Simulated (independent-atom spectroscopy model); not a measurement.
Peak areas are calculated for a homogeneous solid (computed cross sections, dipole angular factors, TPP-2M paths, tabulated binding energies of the elements, no chemical shifts). The TPP-2M gap parameter is set to 0, which shortens the paths if the solid is an insulator. Listed are full shells bound by more than 14 eV, with kinetic energy above 150 eV and area above 1 % of the strongest (a doublet is listed only if both partners pass the cuts on binding and kinetic energy, and then whole if its stronger partner passes 1 %); Auger lines and the 2s levels of N, O and F are left out, and shallow levels are bands in real solids. Conditions: photon energy 1253.6 eV, 54.7° between source and analyser; density 10.917 g/cm³.

**Question.** Every element of the compound shows at least one peak. Which elements are present, and in what ratio?

```
binding energy (eV)  relative intensity
               41.7                49.9
               48.0                10.1
               60.8               100.0
               63.0                 4.1
               63.8                78.3
               95.2                 4.3
              141.2                57.6
              146.2                29.6
              204.7                25.5
              296.3                95.3
              311.9                63.9
              495.8                39.9
              577.8                13.0
              691.1                10.8
```

In this model the signal per atom, relative to the largest, is 0.288 for the peak at 141.2, 1.00 for the peak at 60.8.

**Answer.** As₂Ir. Assignments: 41.7 As 3d, 48.0 Ir 5p3/2, 60.8 Ir 4f7/2, 63.0 Ir 5p1/2, 63.8 Ir 4f5/2, 95.2 Ir 5s, 141.2 As 3p3/2, 146.2 As 3p1/2, 204.7 As 3s, 296.3 Ir 4d5/2, 311.9 Ir 4d3/2, 495.8 Ir 4p3/2, 577.8 Ir 4p1/2, 691.1 Ir 4s. Intensity over signal per atom gives As 57.6/0.288 ≈ 200, Ir 100.0/1.00 ≈ 100, in the ratio 2 : 1.
